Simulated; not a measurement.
AgBr: the effect of functional

AgBr:

```
Ag Br
1.0
     0.00000    2.85089    2.85089
     2.85089    0.00000    2.85089
     2.85089    2.85089    0.00000
Ag Br
1 1
Cartesian
  0.0000 0.0000 0.0000
  2.8509 2.8509 2.8509
```

The cell isn't the ideal one: volume scaled by 0.98.

Alike in all runs:

| Item | Value |
| --- | --- |
| Program | unnamed code |
| Task | single point |
| Potentials or basis | all-electron LAPW, scalar-relativistic |
| Cutoff | 218 eV (chosen from the basis error) |
| Basis error allowed | 0.001 eV/atom |
| k mesh | 8 × 8 × 8 |
| Occupations | fermi-dirac, width 0.05 eV |
| Spin | no spin polarisation |

```tsv
functional	gap on the mesh (eV)	pressure (GPa)
LDA	?	?
PBEsol	0.50	-0.7
r2SCAN	1.30	2.2
```

Q: What does the run with functional LDA give?

A: gap on the mesh 0.37 eV; pressure -3.4 GPa.

A k mesh can miss the band edges.

Wall time of the runs with 2 atoms in the input: LDA single point, 6.8 s; PBEsol single point, 8.2 s; r2SCAN single point, 8.8 s. They ran on one thread of AMD EPYC 7R13 (Zen 3). This isn't a like-for-like benchmark. The hosts were shared, and the program was a development build.
